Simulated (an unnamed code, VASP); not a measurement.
**Cross-check of PbF2 (Fluorocronite) between VASP and the unnamed code**

Wanted: the spread between two codes on one cell, functional and k mesh. The cell is taken from a series of runs on this material, whose earlier steps may have relaxed, scaled, displaced or heated it; both programs get it as it stands.

Method: plane waves, with VASP 6.6.1 beside it; PBE with D4, in the unnamed code.

## (1) The structure

Symmetry: Fm-3m, No. 225, cubic system. Conventional cell: a = 5.940 Å, b = 5.940 Å, c = 5.940 Å, α = 90.00°, β = 90.00°, γ = 90.00°. Nearest to Pb lie 8 F at 2.57 Å. Nearest to F lie 4 Pb at 2.57 Å. Farther neighbours and most contacts between anions are not listed.

Structure file:

```xyz
3
Lattice="0.0000 2.9699 2.9699 2.9699 0.0000 2.9699 2.9699 2.9699 0.0000" Properties=species:S:1:pos:R:3 pbc="T T T"
Pb    0.0000    0.0000    0.0000
F     1.4849    1.4849    1.4849
F     4.4548    4.4548    4.4548
```

## (2) VASP: relaxation of cell and atoms, PBE with D4

The relaxed volume is the usual yardstick between codes: in a stiff, nearly cubic crystal its relative difference is about their pressure difference at one cell divided by the bulk modulus.

Lines of VASP's logs that name or quote its potential files are left out.

INCAR

```
ALGO = Normal ; EDIFF = 1E-7
EDIFFG = -0.005 ; ENCUT = 600
GGA = PE ; IBRION = 2
ISIF = 3 ; ISMEAR = 0
IVDW = 13 ; LASPH = T
LCHARG = F ; LREAL = F
LWAVE = F ; NELM = 80
NSW = 80 ; PREC = Accurate
SIGMA = 0.02
```

POSCAR

```
PbF2
1.0
    0.0000000000      2.9698500000      2.9698500000
    2.9698500000      0.0000000000      2.9698500000
    2.9698500000      2.9698500000      0.0000000000
Pb F
1 2
Direct
    0.0000000000      0.0000000000      0.0000000000
    0.2500000000      0.2500000000      0.2500000000
    0.7500000000      0.7500000000      0.7500000000
```

KPOINTS

```
k-points
0
Gamma
  6 6 6
```

Potentials, in the order of the species: Pb_d and F (PBE family, release 64).

On the command line:

```sh
$ mpirun -np 1 vasp_std > vasp.out
```

Numbers of over 12 decimals in the logs are rounded to 6 here.

The program printed:

```text
[banner, memory and clock lines left out]
POSCAR found type information on POSCAR PbF
 POSCAR found :  2 types and       3 ions
 LDA part: xc-table for (Slater+PW92), standard interpolation
 POSCAR, INCAR and KPOINTS ok, starting setup
 FFT: planning ... GRIDC
 FFT: planning ... GRID_SOFT
 FFT: planning ... GRID
 WAVECAR not read
 entering main loop
N       E                     dE             d eps       ncg     rms          rms(c)
DAV:   1     0.327082335873E+03    0.32708E+03   -0.16432E+04   576   0.197E+03
DAV:   2     0.135381648887E+02   -0.31354E+03   -0.30472E+03   658   0.490E+02
DAV:   3    -0.153975698580E+02   -0.28936E+02   -0.28699E+02   678   0.160E+02
DAV:   4    -0.162580306441E+02   -0.86046E+00   -0.85866E+00   656   0.288E+01
DAV:   5    -0.162868803241E+02   -0.28850E-01   -0.28848E-01   618   0.537E+00    0.799E+00
DAV:   6    -0.143526491906E+02    0.19342E+01   -0.10280E+01   740   0.271E+01    0.270E+00
DAV:   7    -0.143472984263E+02    0.53508E-02   -0.45028E-01   584   0.468E+00    0.155E+00
DAV:   8    -0.143438297734E+02    0.34687E-02   -0.10048E-01   582   0.399E+00    0.488E-01
DAV:   9    -0.143414183373E+02    0.24114E-02   -0.19302E-02   652   0.109E+00    0.101E-01
DAV:  10    -0.143425768122E+02   -0.11585E-02   -0.14483E-03   576   0.396E-01    0.254E-02
DAV:  11    -0.143425754724E+02    0.13398E-05   -0.98137E-05   620   0.958E-02    0.969E-03
DAV:  12    -0.143425853117E+02   -0.98393E-05   -0.29620E-05   620   0.556E-02    0.834E-03
DAV:  13    -0.143425841919E+02    0.11199E-05   -0.90747E-06   696   0.341E-02    0.109E-03
DAV:  14    -0.143425842378E+02   -0.45940E-07   -0.44600E-07   582   0.580E-03
   1 F= -.14893999E+02 E0= -.14893999E+02  d E =-.148940E+02
[...]
2 F= -.14876791E+02 E0= -.14876791E+02  d E =0.172075E-01
[...]
3 F= -.14917537E+02 E0= -.14917537E+02  d E =-.235378E-01
       N       E                     dE             d eps       ncg     rms          rms(c)
DAV:   1    -0.143533695675E+02   -0.21666E-02   -0.57450E-02   728   0.350E+00    0.339E-01
DAV:   2    -0.143513658952E+02    0.20037E-02   -0.97100E-03   608   0.101E+00    0.710E-02
DAV:   3    -0.143511895955E+02    0.17630E-03   -0.53139E-04   734   0.365E-01    0.317E-02
DAV:   4    -0.143511644777E+02    0.25118E-04   -0.15806E-04   670   0.190E-01    0.107E-02
DAV:   5    -0.143511683007E+02   -0.38229E-05   -0.22411E-05   614   0.601E-02    0.689E-03
DAV:   6    -0.143511671943E+02    0.11063E-05   -0.61379E-06   736   0.328E-02    0.124E-03
DAV:   7    -0.143511671743E+02    0.20021E-07   -0.39120E-07   606   0.575E-03
   4 F= -.14917753E+02 E0= -.14917753E+02  d E =-.237546E-01
[... lines that VASP prints between these steps are left out, but for these:]
 ZBRENT: interpolating
 reached required accuracy - stopping structural energy minimisation
```

Parts of OUTCAR (step 2):

```text
 ion  position               nearest neighbor table
   1  0.000  0.000  0.000-   3 2.57   3 2.57   3 2.57   2 2.57   2 2.57   2 2.57   3 2.57   2 2.57

   2  0.250  0.250  0.250-   1 2.57   1 2.57   1 2.57   1 2.57
   3  0.750  0.750  0.750-   1 2.57   1 2.57   1 2.57   1 2.57

----------------------------------------------------------------------------------------

  volume of cell :      52.3882

  direct lattice vectors                    reciprocal lattice vectors
     0.000000000  2.969850000  2.969850000    -0.168358671  0.168358671  0.168358671
     2.969850000  0.000000000  2.969850000     0.168358671 -0.168358671  0.168358671
     2.969850000  2.969850000  0.000000000     0.168358671  0.168358671 -0.168358671

 Following reciprocal coordinates:
            Coordinates               Weight
  0.000000  0.000000  0.000000      1.000000
  0.166667  0.000000  0.000000      8.000000
  0.333333  0.000000  0.000000      8.000000
  0.500000  0.000000  0.000000      4.000000
  0.166667  0.166667  0.000000      6.000000
  0.333333  0.166667  0.000000     24.000000
  0.500000  0.166667  0.000000     24.000000
 -0.333333  0.166667  0.000000     24.000000
 -0.166667  0.166667  0.000000     12.000000
  0.333333  0.333333  0.000000      6.000000
  0.500000  0.333333  0.000000     24.000000
 -0.333333  0.333333  0.000000     12.000000
  0.500000  0.500000  0.000000      3.000000
  0.500000  0.333333  0.166667     24.000000
 -0.333333  0.333333  0.166667     24.000000
 -0.333333  0.500000  0.166667     12.000000
   k-points           NKPTS =     16   k-points in BZ     NKDIM =     16   number of bands    NBANDS=     18
   number of dos      NEDOS =    301   number of ions     NIONS =      3
   total plane-waves  NPLWV =  46656
   dimension x,y,z NGX =    36 NGY =   36 NGZ =   36
   dimension x,y,z NGXF=    72 NGYF=   72 NGZF=   72
   ions per type =               1   2
[...]
18      13.4112      0.00000

 k-point     6 :       0.3333    0.1667    0.0000
  band No.  band energies     occupation
      1     -19.1924      2.00000
      2     -18.9037      2.00000
      3     -12.8749      2.00000
      4     -12.8716      2.00000
      5     -12.8517      2.00000
      6     -12.8392      2.00000
      7     -12.7794      2.00000
      8      -4.0953      2.00000
      9      -1.3179      2.00000
     10      -1.2668      2.00000
     11      -0.4269      2.00000
     12      -0.3212      2.00000
     13      -0.1185      2.00000
     14       0.9287      2.00000
     15       6.6847      0.00000
     16       8.6903      0.00000
     17       8.8738      0.00000
     18      13.0470      0.00000

 k-point     7 :       0.5000    0.1667    0.0000
  band No.  band energies     occupation
      1     -19.0857      2.00000
      2     -18.9996      2.00000
      3     -12.8769      2.00000
      4     -12.8740      2.00000
      5     -12.8297      2.00000
      6     -12.8217      2.00000
      7     -12.7313      2.00000
      8      -4.3956      2.00000
      9      -1.4620      2.00000
     10      -1.2508      2.00000
     11      -0.7255      2.00000
     12      -0.2160      2.00000
     13      -0.2035      2.00000
     14       1.4432      2.00000
     15       6.7283      0.00000
     16       8.5338      0.00000
     17       9.1294      0.00000
     18      12.7928      0.00000

 k-point     8 :      -0.3333    0.1667    0.0000
  band No.  band energies     occupation
      1     -19.1181      2.00000
      2     -18.9703      2.00000
      3     -12.8745      2.00000
      4     -12.8739      2.00000
      5     -12.8445      2.00000
      6     -12.8154      2.00000
      7     -12.7463      2.00000
      8      -4.3147      2.00000
      9      -1.3973      2.00000
     10      -1.0101      2.00000
     11      -0.9685      2.00000
     12      -0.3761      2.00000
     13      -0.0736      2.00000
     14       1.3511      2.00000
     15       6.8349      0.00000
     16       8.4435      0.00000
     17       9.0564      0.00000
     18      13.2916      0.00000

------------------------ aborting loop because EDIFF is reached ----------------------------------------

  DFT-D4 for vdW energy calculation

  Edisp (eV):   -0.56659

  FORCE on cell =-STRESS in cart. coord.  units (eV):
  Direction    XX          YY          ZZ          XY          YZ          ZX
  --------------------------------------------------------------------------------------
  augment   157.71631   157.71631   157.71631    -0.00005    -0.00005    -0.00005
  -------------------------------------------------------------------------------------
  Total      -0.00746    -0.00746    -0.00746     0.00000     0.00000     0.00000
  in kB      -0.22248    -0.22248    -0.22248     0.00000     0.00000     0.00000
  external pressure =       -0.22 kB  Pullay stress =        0.00 kB

 VOLUME and BASIS-vectors are now :
 -----------------------------------------------------------------------------
  energy-cutoff  :      600.00
  volume of cell :       53.74
      direct lattice vectors                 reciprocal lattice vectors
     0.000000000  2.995180723  2.995180723    -0.166934835  0.166934835  0.166934835
     2.995180723  0.000000000  2.995180723     0.166934835 -0.166934835  0.166934835
     2.995180723  2.995180723  0.000000000     0.166934835  0.166934835 -0.166934835

 POSITION                                       TOTAL-FORCE (eV/Angst)
 -----------------------------------------------------------------------------------
      0.00000      0.00000      0.00000         0.000000      0.000000      0.000000
      1.49759      1.49759      1.49759        -0.000000     -0.000000      0.000000
      4.49277      4.49277      4.49277         0.000000      0.000000     -0.000000
 -----------------------------------------------------------------------------------
    total drift:                                0.000000      0.000000      0.000000

  FREE ENERGIE OF THE ION-ELECTRON SYSTEM (eV)
  ---------------------------------------------------
  free  energy   TOTEN  =       -14.9177533338 eV

  energy  without entropy=      -14.9177533338  energy(sigma->0) =      -14.91775333

 reached required accuracy - stopping structural energy minimisation

[... 8 further parts left out ...]
```

CONTCAR:

```
PbF2
   1.00000000000000
     0.0000000000000000    2.9951807229892062    2.9951807229892062
     2.9951807229892062    0.0000000000000000    2.9951807229892062
     2.9951807229892062    2.9951807229892062    0.0000000000000000
  Pb              F
     1     2
Direct
     0.0000000000000000    0.0000000000000000    0.0000000000000000
     0.2500000000000000    0.2500000000000000    0.2500000000000000
     0.7500000000000000    0.7500000000000000    0.7500000000000000
```

## (3) the unnamed code: relaxation of cell and atoms, PBE with D4

The unnamed code runs on its default PAW (the set named soft_2) files.

The same cell, functional, mesh and smearing now go to the unnamed code, which takes its cutoff from its data sets.

input.yaml

```yaml
crystal:
  lattice:
    - [0.0, 2.96985, 2.96985]
    - [2.96985, 0.0, 2.96985]
    - [2.96985, 2.96985, 0.0]
  atoms:
    - { symbol: Pb, position: [0.0, 0.0, 0.0] }
    - { symbol: F, position: [0.25, 0.25, 0.25] }
    - { symbol: F, position: [0.75, 0.75, 0.75] }
kpoints:
  mp_grid: { grid: [6, 6, 6] }
hamiltonian:
  xc: pbe
  dispersion: d4
scf:
  occupations: { method: gaussian, width: 0.02 }
output:
  forces: true
  stress: true
  eigenvalues: true
relax:
  adjacent_minimum: "off"
  f_tol: 0.005
  max_steps: 60
  cell: { stress_tol: 0.03 }
```

On the command line:

```sh
$ dft run input.yaml --threads 4 --pin off --max-ram 8192MiB --backend cpu --events-out ev --progress --plain --runs-dir out
```

The program printed:

```text
Engine: dft, aarch64-unknown-linux-gnu
Pseudopotentials: kind: paw
Pseudopotential: Pb, paw, valence charge 14, recommended cutoff 420 eV (normal), Pb.paw
Pseudopotential: F, paw, valence charge 7, recommended cutoff 420 eV (normal), F.paw
Functional definition: PBE
  parameter kappa = 0.804
  parameter beta = 0.066725
  exchange = pbe_x(kappa = kappa, mu = beta*pi^2/3)
  correlation = pbe_c(beta = beta)
Crystal: 3 atoms, lattice volume = 52.388 Å³
Basis set: ecut = 420 eV, 965 PW (Γ), exchange–correlation on 60×60×60 points (8 copies of the dense FFT grid, shifted against one another)
Bands: 18, of which v1, the nominal top of the filled ones, is band 14 counted from 1 (13 counted from 0)
Symmetry: 48 space group operations
Space group: Fm-3m (ITA 225), of the structure as read, at distance tolerance 3.7e-5 Å
k-points: 16 of 216
Non-local potential: Pb, projectors of the file, l = 0: 2, l = 1: 2, l = 2: 2, l = 3: 2
Non-local potential: F, projectors of the file, l = 0: 2, l = 1: 2, l = 2: 1
PAW form: soft (Blöchl's): semilocal exchange-correlation on the pseudo side does not see the compensation charge
PAW one-centre angular grid: Pb, 590 points (default); XC on 64 Gauss nodes
PAW one-centre angular grid: F, 110 points (default); XC on 64 Gauss nodes
Initial density: superposition of atomic densities (neutral atoms: chi_scale 0, normalization atom), corrected by the library's trained network
Initial wavefunctions: pseudopotential atomic-orbital guess
Functional: x = pbe(κ = 0.804, μ = 0.219515), c = pbe(β = 0.066725)
SCF iter   1: F=—  HF=-13525.252572 eV  |F-HF|=—  |Δ(HF+E_count)|=         —  Δρ=4.70e-4  dr2=5.38e-5  ethr=1.77e-3  ⟨swp⟩=6.0  Hψ=1415  notcnv=0
preconditioner: auto → none  [insulator: Δε(μ)=4.438 eV  Ē_g=17.136 eV  σ=0.020 eV  W_gap=1.00  n_scr=14 (ndim 8)  ℏωp=27.1 eV  f_vac=0.132  D(μ)=0.00/eV (n_scr^D=0)  ε∞_Penn≈3.5]
SCF iter   2: F=—  HF=-13525.252430 eV  |F-HF|=—  |Δ(HF+E_count)|=   1.41e-4  Δρ=4.21e-4  dr2=4.07e-5  ethr=1.92e-7  ⟨swp⟩=3.3  Hψ=888  notcnv=0
SCF iter   3: F=—  HF=-13525.252455 eV  |F-HF|=—  |Δ(HF+E_count)|=   2.46e-5  Δρ=1.97e-4  dr2=4.87e-6  ethr=1.45e-7  ⟨swp⟩=2.2  Hψ=410  notcnv=0
SCF iter   4: F=—  HF=-13525.252504 eV  |F-HF|=—  |Δ(HF+E_count)|=   4.93e-5  Δρ=8.93e-5  dr2=2.61e-6  ethr=1.74e-8  ⟨swp⟩=2.0  Hψ=571  notcnv=0
SCF iter   5: F=—  HF=-13525.252504 eV  |F-HF|=—  |Δ(HF+E_count)|=   1.97e-7  Δρ=3.09e-5  dr2=3.71e-7  ethr=9.31e-9  ⟨swp⟩=2.2  Hψ=499  notcnv=0
SCF iter   6: F=-13525.252504 eV  HF=-13525.252504 eV  |F-HF|=1.18e-9  |Δ(HF+E_count)|=   1.59e-7  Δρ=3.27e-6  dr2=2.13e-9  ethr=3.57e-10  ⟨swp⟩=3.0  Hψ=1142  notcnv=0
WARN: dispersion: an atom stands within reach of a switch of its C6 between two reference coordination numbers of its element: through that C6 alone, e_disp changes by 0.025 eV or more while the distances to its neighbours run over a stretch of 0.05 Å that contains this geometry (sites counted from 0 in the run's list of atoms or, in a supercell that it derives, in that cell's: here a list of 3) — site 0 (Pb): coordination number 3.323 (about 2.77 to 3.88 with every neighbour 0.05 Å farther or nearer), switch near 3.282 between the references 3.764 (weight 0.62) and 2.800 (weight 0.38), e_disp changing by some 0.05 eV. [rest of the remark cut]
SCF 1 converged in 6 iterations: F = -13525.252504 eV  dr2 = 2.13e-9
  greatest PAW one-centre occupation: 0.984 electrons in one spin orbital (limit 2), on the Pb atom at site 0 (counted from 0), in its partial waves of l = 2
relax step   1: F+E_penalty+E_count = -13525.25250424 eV  Δ(F+E_penalty+E_count) = +0.000e0 eV  max|allowed force component| = 1.311e-17 eV/Å  Δτ_max = 0.0000 Å  P = +4.999 GPa  Ω = 52.388 Å³  (6 SCF iters, dr2 threshold 1.00e-7 eV, accepted)
[...]
relax step   7: F+E_penalty+E_count = -13525.27830744 eV  Δ(F+E_penalty+E_count) = -4.708e-3 eV  max|allowed force component| = 8.327e-17 eV/Å  Δτ_max = 0.0000 Å  P = +0.180 GPa  Ω = 53.746 Å³  stress off target by 1.80e-1 GPa  SCF on the basis re-selected at this cell (its energy is not comparable with the rows above)  (6 SCF iters)
[...]
relax step   8: F+E_penalty+E_count = -13525.27819182 eV  Δ(F+E_penalty+E_count) = +1.156e-4 eV  max|allowed force component| = 8.943e-17 eV/Å  Δτ_max = 0.0000 Å  P = +0.006 GPa  Ω = 53.796 Å³  energy of the carried Pulay correction = -1.448e-4 eV  (4 SCF iters, dr2 threshold 8.08e-8 eV, accepted)
[...]
relax step   9: F+E_penalty+E_count = -13525.27842003 eV  Δ(F+E_penalty+E_count) = -2.282e-4 eV  max|allowed force component| = 9.406e-17 eV/Å  Δτ_max = 0.0000 Å  P = +0.010 GPa  Ω = 53.796 Å³  stress off target by 9.56e-3 GPa  SCF on the basis re-selected at this cell (its energy is not comparable with the rows above)  (6 SCF iters)
basis re-selected at this cell: Δ(F+E_penalty+E_count) = -2.282e-4 eV, ΔP = +0.003 GPa vs the last step (what re-selecting the basis moved, of the pressure what is left beyond the Pulay correction that the steps carried, after the strain that the cell walked since its last selection, with what the two solves' SCF thresholds leave and, on support functions, any second-order correction that the steps lacked; it is no m [...]
SCF converged after 6 iterations
Free energy (F): -13525.278420 eV
Harris-Foulkes:  -13525.278420 eV  (|F-HF|=3.64e-12)
Internal energy: -13525.278420 eV  (E = F + TS)
E sigma→0 (E₀):  -13525.278420 eV
Fermi energy:    6.737411 eV
--- Per-component energies (eV) ---
  E_band       = -133.145087
  E_kinetic    = 697.497532
  E_local      = -2289.686742  (includes V_loc(G=0)·N_el)
  E_nonlocal   = 496.881555
  E_hartree    = 879.247953
  E_xc         = -381.463644
  E_vxc        = -337.884461  (∫ρ·V_xc dr)
  E_paw        = -10801.647095  (= ΣΔE_a)
  E_vpaw       = -458.453015  (= ΣTr[D̂ρ^β])
  E_aug_tail   = 0.004122  (compensation charges beyond the density's cutoff)
  E_ewald      = -2125.545285
  E_disp       = -0.566816  (pairwise vdW)
  E_smearing   = -0.000000  (= −TS)
  E_closure    = 0.000000  (closes the sum)
  Σ components = -13525.278420   (vs F -13525.278420, Δ=0.00e0)
--- Forces (eV/Å), atoms counted from 1 ---
  atom   1  Pb    -0.00000000     0.00000000    -0.00000000
  atom   2  F      0.00000000    -0.00000000    -0.00000000
  atom   3  F     -0.00000000     0.00000000     0.00000000
  max |Σ_I F_I| component: 9.25e-18 eV/Å
--- Stress (GPa, compression-positive) ---
        0.009563       0.000000      -0.000000
        0.000000       0.009563       0.000000
       -0.000000      -0.000000       0.009563
  P = ⅓ Tr σ = 0.0096 GPa (0.096 kbar)
--- Band table (eV; the first three rows and the last of 16) ---
  k-point 0: bands = [... 10 lower, 2.2605, 2.7477, 2.7477, 2.7477, 11.2728, 11.2728, 11.2728, 15.0911]
  k-point 1: bands = [... 10 lower, 2.2140, 2.7056, 2.7056, 3.3270, 10.4947, 11.4752, 11.4752, 16.4483]
  k-point 2: bands = [... 10 lower, 2.1237, 2.6211, 2.6211, 4.1601, 9.7531, 11.8873, 11.8873, 17.6208]
  k-point 15: bands = [... 10 lower, 2.5669, 3.1012, 3.1959, 4.4985, 9.7597, 11.3605, 12.0238, 14.3876]
--- Relaxed structure (7 steps of the walk, 6 accepted, 2 SCFs on fresh bases) ---
  F+E_penalty+E_count = -13525.27842003 eV   max|allowed force component| = 9.406e-17 eV/Å   (the final SCF, on the basis selected at the relaxed cell)
  cell:  # Å, volume = 53.7964 Å³
    - [0, 2.996225, 2.996225]
    - [2.996225, 0, 2.996225]
    - [2.996225, 2.996225, 0]
  atoms:
    - { symbol: Pb, position: [0, 0, 0] }
    - { symbol: F, position: [0.25, 0.25, 0.25] }
    - { symbol: F, position: [0.750000, 0.750000, 0.750000] }
```

Wall time 4.1 s (4 threads of Arm Neoverse V1, shared host); peak memory 0.33 GiB.

## (4) Comparison

Known differences besides the potentials themselves: the cutoff is 420 eV in the unnamed code and 600 eV in VASP; the unnamed code adds a Pulay correction to the stress that steers its cell, VASP none. Total energies have different zeros and are not compared.

The two programs side by side:

| quantity | unnamed code | VASP | difference |
| --- | --- | --- | --- |
| volume (Å³) | 53.80 | 53.74 | +0.10 % |
| edge a after relaxation, in the typed setting (Å) | 4.237 | 4.236 | +0.04 % |

## (5) What came out

```
difference in volume (relaxation of cell and atoms, PBE with D4) : 0.10 %
```

The difference in volume is 0.10 % (relaxation of cell and atoms, PBE with D4), within the 1.2 % picked in this series as the mark of a large difference, as far as the stopping tolerances let one tell. Such differences can come from data sets, numerical settings and the points named under the comparisons, not from the functional's error against experiment.

[Lines on the potential files, build, host, timing and source positions are cut from VASP's logs without a mark.]

[Logs are printed without paths, hosts, clocks, repeated set-up lines and the standing remarks that a program may print on its own settings, such as how far it seeks lower states.]

[Hosts, paths, dates, database ids (printed as entryN), source tags and the programs' standing remarks are cut or masked in the printed files.]

[VASP runs that did not converge can be left out without a line of their own.]
